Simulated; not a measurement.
## What a change of settings does to a run on ScGa3

The cell is COD entry 1523115, as deposited and not checked against the literature; nothing was relaxed.

First run: DFT, PBE, PAW with the program's default frozen-core files, scalar-relativistic.

Command: `dft run input.yaml --threads 1 --pin off --max-ram 3072MiB --backend cpu --events-out ev --progress --plain --runs-dir out` The run took 28 s on 1 thread of Intel(R) Xeon(R) Platinum 8375C CPU @ 2.90GHz (Ice Lake) (shared host), peak memory 0.51 GiB.

```yaml
crystal:
  lattice:
    - [4.095, 0.0, 0.0]
    - [0.0, 4.095, 0.0]
    - [0.0, 0.0, 4.095]
  atoms:
    - { symbol: Sc, position: [0.0, 0.0, 0.0] }
    - { symbol: Ga, position: [0.0, 0.5, 0.5] }
    - { symbol: Ga, position: [0.5, 0.0, 0.5] }
    - { symbol: Ga, position: [0.5, 0.5, 0.0] }
kpoints:
  mp_grid: { grid: [9, 9, 9] }
  band_path:
    path:
      - [0.0, 0.0, 0.0]
      - [0.0, 0.5, 0.0]
      - [0.5, 0.5, 0.0]
      - [0.0, 0.0, 0.0]
      - [0.5, 0.5, 0.5]
      - [0.0, 0.5, 0.0]
      - [0.5, 0.5, 0.5]
      - [0.5, 0.5, 0.0]
    npoints: 14
scf:
  occupations: { method: fermi_dirac, width: 0.05 }
hamiltonian:
  xc: pbe
  pseudopotentials: { kind: paw }
output:
  forces: true
  stress: true
  eigenvalues: true
  efg: { contact_densities: true }
  populations: true
  bader: true
  dos: { projected: true, de: 0.2, e_range: [-14, 8] }
  write_density: true
  write_potential: true
  elf: true
  volumetric_format: npy
```

Result: converged; pressure 1.58 GPa; no gap on the k mesh; 7 SCF iterations.

The input is then changed:

```diff
@@ -24,4 +24,5 @@
 scf:
   occupations: { method: fermi_dirac, width: 0.05 }
+  lower_state_search: light
 hamiltonian:
   xc: pbe
@@ -33,9 +34,5 @@
   efg: { contact_densities: true }
   populations: true
-  bader: true
-  dos: { projected: true, de: 0.2, e_range: [-14, 8] }
-  write_density: true
-  write_potential: true
-  elf: true
-  volumetric_format: npy
+basis:
+  ecutwfc: "600 eV"
```

Question: Predict the outcome of the changed run.

Answer: It converged; energy at zero smearing -1.3 meV/atom from the first run; pressure 1.57 GPa; no gap on the k mesh; 7 SCF iterations.

The results part of its log:

```
SCF 1 converged in 7 iterations: F = -13486.860434 eV  dr2 = 3.94e-8
  greatest PAW one-centre occupation: 0.998 electrons in one spin orbital (limit 2), on the Sc atom at site 0 (counted from 0), in its partial waves of l = 0
NSCF: frozen V_eff on 99 k-points
SCF converged after 7 iterations
Free energy (F): -13486.860434 eV
Harris-Foulkes:  -13486.860434 eV  (|F-HF|=1.12e-8)
Internal energy: -13486.850355 eV  (E = F + TS)
E sigma→0 (E₀):  -13486.855395 eV
Entropy (-TS):   -0.010079 eV (-2.520 meV/atom)
Fermi energy:    11.897492 eV
--- Per-component energies (eV) ---
  E_band       = -168.466011
  E_kinetic    = 611.616605
  E_local      = -5854.085996  (includes V_loc(G=0)·N_el)
  E_nonlocal   = 1352.335595
  E_hartree    = 2684.928598
  E_xc         = -315.229188
  E_vxc        = -307.738905  (∫ρ·V_xc dr)
  E_paw        = -6916.337014  (= ΣΔE_a)
  E_vpaw       = -1340.443177  (= ΣTr[D̂ρ^β])
  E_aug_tail   = 0.000006  (compensation charges beyond the density's cutoff)
  E_ewald      = -5050.078961
  E_smearing   = -0.010079  (= −TS)
  E_closure    = 0.000000  (closes the sum)
  Σ components = -13486.860434   (vs F -13486.860434, Δ=0.00e0)
--- Forces (eV/Å), atoms counted from 1 ---
  atom   1  Sc    -0.00000000     0.00000000    -0.00000000
  atom   2  Ga     0.00000000     0.00000000     0.00000000
  atom   3  Ga    -0.00000000    -0.00000000     0.00000000
  atom   4  Ga     0.00000000    -0.00000000    -0.00000000
  max |Σ_I F_I| component: 2.70e-29 eV/Å
--- Stress (GPa, compression-positive) ---
        1.571942       0.000000      -0.000000
       -0.000000       1.571942       0.000000
       -0.000000       0.000000       1.571942
  P = ⅓ Tr σ = 1.5719 GPa (15.719 kbar)
--- PAW observables at the nuclei: V_zz in 10²¹ V/m², potentials from the cell's mean, atoms counted from 1 ---
  atom   1  Sc V_zz =    +0.000000   η = 0.0000   by run symmetry: forbidden
            electrostatic potential = -2372.323697 V   contact ρ = 48553.998211 e/Å³
  atom   2  Ga V_zz =    +6.400943   η = 0.0000   by run symmetry: allowed
            electrostatic potential = -4134.963394 V   contact ρ = 187430.330210 e/Å³
  atom   3  Ga V_zz =    +6.400943   η = 0.0000   by run symmetry: allowed
            electrostatic potential = -4134.963394 V   contact ρ = 187430.330210 e/Å³
  atom   4  Ga V_zz =    +6.400943   η = 0.0000   by run symmetry: allowed
            electrostatic potential = -4134.963394 V   contact ρ = 187430.330210 e/Å³
--- Band table (eV; the first three rows and the last of 35) ---
  k-point 0: bands = ["-37.4524", "-16.1289", "-16.1289", "-16.1289", "-3.2304", "-3.2050", "-3.2050", "-3.2050", "-3.0727", "-3.0727", "-2.9367", "-2.9367", "-2.9367", "-2.8776", "-2.8776", "-2.7601", "-2.7509", "-2.7509", "-2.7509", "0.9509", "8.7241", "8.7241", "9.9298", "9.9298", "9.9298", "13.6019", "13.6019", "13.6019", "14.9310", "15.3775"]
  k-point 1: bands = ["-37.4522", "-16.1327", "-16.1288", "-16.1288", "-3.2199", "-3.2019", "-3.1933", "-3.1933", "-3.0691", "-3.0630", "-2.9396", "-2.9358", "-2.9358", "-2.8846", "-2.8773", "-2.7667", "-2.7656", "-2.7656", "-2.7509", "1.0653", "7.7907", "8.8191", "9.9688", "9.9688", "10.6717", "13.5071", "13.5071", "13.6138", "14.6012", "15.1909"]
  k-point 2: bands = ["-37.4518", "-16.1422", "-16.1284", "-16.1284", "-3.1938", "-3.1910", "-3.1593", "-3.1593", "-3.0596", "-3.0363", "-2.9472", "-2.9341", "-2.9341", "-2.9055", "-2.8770", "-2.8067", "-2.8067", "-2.7853", "-2.7509", "1.4052", "6.4205", "9.1053", "10.0645", "10.0645", "11.6080", "13.3457", "13.3457", "13.3694", "13.6443", "15.2969"]
  k-point 34: bands = ["-37.4490", "-16.1505", "-16.1502", "-16.1502", "-3.1311", "-3.1215", "-3.1215", "-3.1125", "-3.0470", "-3.0470", "-3.0384", "-2.9425", "-2.9328", "-2.9328", "-2.8958", "-2.8958", "-2.7788", "-2.7788", "-2.7689", "5.6434", "6.2503", "6.2503", "7.8320", "8.9293", "8.9293", "8.9672", "14.4106", "14.4106", "14.4473", "15.4992"]
--- Löwdin populations: 4 sites ---
  site symbol       q [e]
     0     Sc     10.3381
     1     Ga     13.1974
     2     Ga     13.1974
     3     Ga     13.1974
  spilling = 0.001392 (of n_electrons = 50.000000)
```
